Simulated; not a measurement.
**Bands of ScGa₃**

```
CELL_PARAMETERS angstrom
4.09500 0.00000 0.00000
0.00000 4.09500 0.00000
0.00000 0.00000 4.09500
ATOMIC_POSITIONS crystal
Sc 0.00000 0.00000 0.00000
Ga 0.00000 0.50000 0.50000
Ga 0.50000 0.00000 0.50000
Ga 0.50000 0.50000 0.00000
```

Atoms are numbered in the order listed.

Conventional cell: a = 4.095 Å, b = 4.095 Å, c = 4.095 Å, α = 90.00°, β = 90.00°, γ = 90.00°. Sc (atom 1) is surrounded by 12 Ga at 2.90 Å. Around Ga (atom 2) lie 4 Sc at 2.90 Å and 8 Ga at 2.90 Å.

The cell is COD entry 1523115, as deposited and not checked against the literature; nothing was relaxed.

These are results of an electronic-structure code, DFT, PBE, all-electron LAPW, scalar-relativistic, not measurements.

Settings: a Γ-centred 9×9×9 k mesh, Fermi–Dirac smearing of 0.05 eV, basis error target 1 meV/atom, no spin polarisation.

Points in fractions of the reciprocal vectors of this cell: Γ (0, 0, 0), X (0, 0.5, 0), M (0.5, 0.5, 0), R (0.5, 0.5, 0.5). The path joins them by straight lines in the order Γ–X–M–Γ–R–X–R–M; legs that retrace an earlier one aren't tabulated. Energies are in eV from the Fermi level.

Q: List the levels at X between -5 and 3.5 eV.

A: -1.67 (×2), -1.25, -1.20, 1.45 (×2), 1.81, 1.88, 2.53.

Q: List the levels at M between -5 and 3.5 eV.

A: -4.37, -0.45 (×2), 1.37, 2.00, 2.25, 2.26, 3.22 (×2).

Q: List the levels at R between -5 and 3.5 eV.

A: -4.51, -3.08 (×3), 2.31, 2.51 (×2).

Q: What is the band gap?

A: none: bands cross the Fermi level, a metal.

Timing: the run behind this (4 atoms in its input) took 46 s of wall time on one thread of Intel Xeon Platinum 8375C (Ice Lake), with a peak memory of 0.49 GiB. Command: `dft run input.yaml --threads 1 --pin off --max-ram 3072MiB --backend cpu --events-out ev --progress --plain --runs-dir out`. The host was shared with other jobs. The program was a development build.
